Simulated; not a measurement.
**Calculated ²³Na NMR of the central transition for Na2Al2B2O7**

Cell: a computed structure from the Materials Project (it need not be an observed phase).

```cif
data_Na2Al2B2O7
_symmetry_space_group_name_H-M 'P-31c'
_symmetry_Int_Tables_number 163
_cell_length_a 4.8726
_cell_length_b 4.8726
_cell_length_c 15.5945
_cell_angle_alpha 90.000
_cell_angle_beta 90.000
_cell_angle_gamma 120.000
loop_
_atom_site_label
_atom_site_type_symbol
_atom_site_symmetry_multiplicity
_atom_site_Wyckoff_symbol
_atom_site_fract_x
_atom_site_fract_y
_atom_site_fract_z
Na1 Na 2 a 0.0000 0.0000 0.2500
Na2 Na 2 b 0.0000 0.0000 0.5000
Al Al 4 f 0.3333 0.6667 0.6388
B B 4 f 0.6667 0.3333 0.8959
O13 O 12 i 0.9607 0.6056 0.8959
O25 O 2 d 0.6667 0.3333 0.2500
```

One atom of each set is listed.

Computed with an electronic-structure code: DFT, PBE, plane waves and PAW, scalar-relativistic, 420 eV cutoff, Γ-centred 6×6×2 k-points, Fermi–Dirac smearing 0.02 eV.

²³Na has I = 3/2 and Q = 104.0 mb (Pyykkö 2018); at 14.1 T its Larmor frequency is ν₀ = 158.9 MHz. Only the quadrupole interaction is simulated: positions count from each site's isotropic chemical shift, and J coupling is left out, as are shift anisotropy and dipolar coupling, which fast spinning averages.

**Question.** What does the ²³Na spectrum (fast magic-angle spinning) show for each site?

**Answer.** 

```tsv
site	first shell	C_Q (MHz)	η	P_Q (MHz)	δ_QIS (ppm)	breadth (kHz)
Na1	9 O at 2.81–2.92 Å	-0.238	0.00	0.238	-0.0559	0.0190
Na2	6 O at 2.45 Å	-2.39	0.00	2.39	-5.66	1.93
```

δ_QIS = −(ν_Q²/30ν₀²)[I(I+1) − 3/4](1 + η²/3) × 10⁶ ppm with ν_Q = 3|C_Q|/[2I(2I−1)]; it falls as 1/B₀² in ppm, and the breadth as 1/B₀ in kHz.

An axis of threefold or higher order runs through Na1 and Na2, so V_zz lies along it and η is zero.

Cost: the run behind this (26 atoms in its input) took 59 s of wall time on one thread of Arm Neoverse V1. Launch command: `dft run input.yaml --threads 1 --pin off --max-ram 2560MiB --backend cpu --events-out ev --progress --plain --runs-dir out`. The host was shared, so the time is rough. The program was a development build.
